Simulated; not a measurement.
# SiC: the cost of one run

Computed with an electronic-structure code (DFT PBE, scalar-relativistic, plane waves, PAW, unless a step's input says otherwise).

The COD entry's cell or inner coordinates are ideal or old and differ from later refinements, so a difference from it is no clean test against experiment.

2 further runs of the same task are left out: 2 set aside as unsound or not needed.

### 1 The structure to begin with

The structure is cubic, space group F-43m (No. 216). Conventional cell: a = 4.380 Å, b = 4.380 Å, c = 4.380 Å, α = 90.00°, β = 90.00°, γ = 90.00°. Si (site symmetry -43m) has 4 C at 1.90 Å as nearest neighbours. C (site symmetry -43m) has 4 Si at 1.90 Å as nearest neighbours.

Structure file:

```cif
data_structure
_symmetry_space_group_name_H-M 'F-43m'
_symmetry_Int_Tables_number 216
_cell_length_a 4.3797
_cell_length_b 4.3797
_cell_length_c 4.3797
_cell_angle_alpha 90.000
_cell_angle_beta 90.000
_cell_angle_gamma 90.000
_cell_volume 84.01
loop_
_atom_site_label
_atom_site_type_symbol
_atom_site_symmetry_multiplicity
_atom_site_Wyckoff_symbol
_atom_site_fract_x
_atom_site_fract_y
_atom_site_fract_z
_atom_site_occupancy
Si1 Si 4 a 0.00000 0.00000 0.00000 1
C1 C 4 c 0.25000 0.25000 0.25000 1
```

This cell was relaxed beforehand with the same method: volume 10.50 Å³/atom, gap on the mesh 1.37 eV.

### 2 Plan of the line

The energy is mapped over two homogeneous strains; x, y and z are the crystal's own axes (z along the conventional c), which in the input's Cartesian frame point along (1.00, 0.00, 0.00), (0.00, 0.00, -1.00), (0.00, 1.00, 0.00).

- strain +e along x and -e along y: 9 values from −7.00 to 7.00 %
- strain +e along z and -e/2 along x and y: 9 values from −4 to 4 %

Nothing else is relaxed (symmetry fixes all fractional coordinates). Energies count from the relaxed crystal. Points are written as (first, second).

### 3 The run at (−3.50 %, −4 %)

Contents of input.yaml:

```yaml
crystal:
  lattice:
    - [0.0, 2.1022340578, 2.3102676364]
    - [2.1569797363, 0.0, 2.3102676364]
    - [2.1569797363, 2.1022340578, 0.0]
  atoms:
    - { symbol: Si, position: [0.0, 0.0, 0.0] }
    - { symbol: C, position: [0.75, 0.75, 0.75] }
basis:
  ecutwfc: 520.0
kpoints:
  mp_grid: { grid: [10, 10, 10] }
hamiltonian:
  xc: pbe
  pseudopotentials: { kind: paw, paw: { folder: soft_1 } }
scf:
  occupations: { method: gaussian, width: 0.05 }
output:
  forces: true
  stress: true
  eigenvalues: true
```

Command:

```bash
dft run input.yaml --threads 1 --pin off --max-ram 2048MiB --backend cpu --events-out ev --progress --plain --runs-dir out
```

**Question.** How long does this run take on 1 thread of Arm Neoverse N1, shared host, and how much memory does it need?

About 8.1 s, with a peak of 0.32 GiB.
